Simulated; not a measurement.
Crystal: BaC2.

```
Ba C
1.0
    -2.20352    2.20352    3.63449
     2.20352   -2.20352    3.63449
     2.20352    2.20352   -3.63449
Ba C
1 2
Direct
  0.00000 0.00000 0.00000
  0.41299 0.41299 0.00000
  0.58701 0.58701 0.00000
```

The cell comes from a database or a generator and needn't be the stable form of this composition.

Base run:

```yaml
Program: an electronic-structure code
Functional: PBE0
Potentials_or_basis: built-in PAW
Cutoff: "420 eV (not typed: the program's choice for these potentials)"
k_mesh: 6 × 6 × 6
Occupations: fermi-dirac, width 0.05 eV
Spin: no spin polarisation
```

Its results: band gap on the k mesh 3.64 eV, indirect (least direct gap 4.19 eV); pressure -1.7 GPa; largest force 0.960 eV/Å.

Question: The run is repeated on the same cell with these changes: functional from PBE0 to HSE06. What comes out?

Answer: Band gap on the k mesh 2.90 eV, indirect (least direct gap 3.46 eV); pressure -1.7 GPa; largest force 0.926 eV/Å.

Caveats: spin-orbit coupling is left out, which moves the levels of the heavy elements; the PAW data sets come from PBE, with cores solved anew for the run's functional, which leaves a small shift of forces and pressure; the thresholds are loose for stress.

Wall time of the runs with 3 atoms in the input: HSE06 band structure, 79 s; PBE0 band structure, 98 s. They ran on one NVIDIA H100 GPU, with 2 threads of AMD EPYC 7R13 (Zen 3). The times give a sense of scale, and aren't a controlled comparison. The hosts were shared with other jobs. The program was a development build.
